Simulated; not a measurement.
## Does this entry for K₂TeH₆SeO₁₀ lie near equilibrium?

The cell is a refined structure from the COD, atoms as given.

Space group C2/c (No. 15); a = 11.5360, b = 6.4270, c = 13.8980 Å, β = 105.95°.

| site | Wyckoff | site symmetry | x | y | z |
| --- | --- | --- | --- | --- | --- |
| K | 8f | 1 | 0.6490 | 0.6996 | 0.1411 |
| Te | 4d | -1 | 0.2500 | 0.2500 | 0.5000 |
| H7 | 8f | 1 | 0.6670 | 0.7750 | 0.6350 |
| H11 | 8f | 1 | 0.1120 | 0.0270 | 0.4050 |
| H15 | 8f | 1 | 0.6000 | 0.0140 | 0.4410 |
| Se | 4e | 2 | 0.5000 | 0.7875 | 0.7500 |
| O21 | 8f | 1 | 0.2327 | 0.2153 | 0.6325 |
| O25 | 8f | 1 | 0.5994 | 0.6107 | 0.4470 |
| O29 | 8f | 1 | 0.6697 | 0.0130 | 0.4898 |
| O33 | 8f | 1 | 0.6169 | 0.6409 | 0.7989 |
| O37 | 8f | 1 | 0.4667 | 0.9322 | 0.8360 |

One atom of each set is listed; the run and its k-mesh use a cell of 40 atoms with edges of 6.60, 6.60, 13.90 Å.

Level of theory: DFT, PBE, plane waves and PAW, scalar-relativistic, 420 eV cutoff, Γ-centred 4×4×2 k-points, Fermi–Dirac smearing 0.02 eV.

Problem. Do the atoms and the cell lie near the calculated equilibrium?

Solution. No. The largest force is 12 eV/Å, on atom 11 (H: 1 O at 0.84 Å; also 1 O at 1.84 Å), and the pressure is 14.6 GPa. Bonds to hydrogen as short as 0.84 Å are the usual result of locating hydrogen with X-rays, and they can account for much of this: hydrogen has to be relaxed before the gradients can be taken for those of the compound.

Time and hardware: the run behind this (40 atoms in its input) took 37 s on 4 threads of Arm Neoverse V1. Command: `dft run input.yaml --threads 4 --pin off --max-ram 8192MiB --backend cpu --events-out ev --progress --plain --runs-dir out`. The host was shared, and the program was a development build.
